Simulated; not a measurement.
## AlAs from PBE to r2SCAN

```
CELL_PARAMETERS angstrom
0.00000 2.80600 2.80600
2.80600 0.00000 2.80600
2.80600 2.80600 0.00000
ATOMIC_POSITIONS crystal
Al 0.00000 0.00000 0.00000
As 0.25000 0.25000 0.25000
```

First run. Method: PBE, PAW datasets, plane waves to 420 eV, 8×8×8 Γ-centred mesh, fermi-dirac occupations of width 0.100 eV. Spin: none.

Second run. Method: r2SCAN, PAW datasets, plane waves to 500 eV, 8×8×8 Γ-centred mesh, fermi-dirac occupations of width 0.027 eV. Spin: none. Both are single points on the same atoms.

**Question.** What does the second level change?

**Answer.** The two runs give:

```
                   quantity     PBE  r2SCAN
gap over mesh and path (eV)    1.40    1.76
             pressure (GPa)     4.7     2.9
 formation energy (eV/atom)  -0.468  -0.617
     Bader charge of Al (e)   +2.00   +2.11
     Bader charge of As (e)   -2.00   -2.11
```

The gap opens by 0.36 eV. The second level makes the bonding more ionic: Al goes from +2.00 to +2.11 e. At this fixed cell the pressure falls by 1.8 GPa, so the second level wants a smaller volume than the first.

Origin of the cell: a database entry at a slightly scaled volume.

Caveats: the cell is not relaxed; formation energies are at zero smearing against the elements' usual phases under the same functional, gases as free molecules; pressure is positive in compression.

Of two timed runs behind this (inputs of 2 atoms), the shorter needed 20 s of wall time and the longer 22 s, on one thread (processor not recorded). The program was a development build.
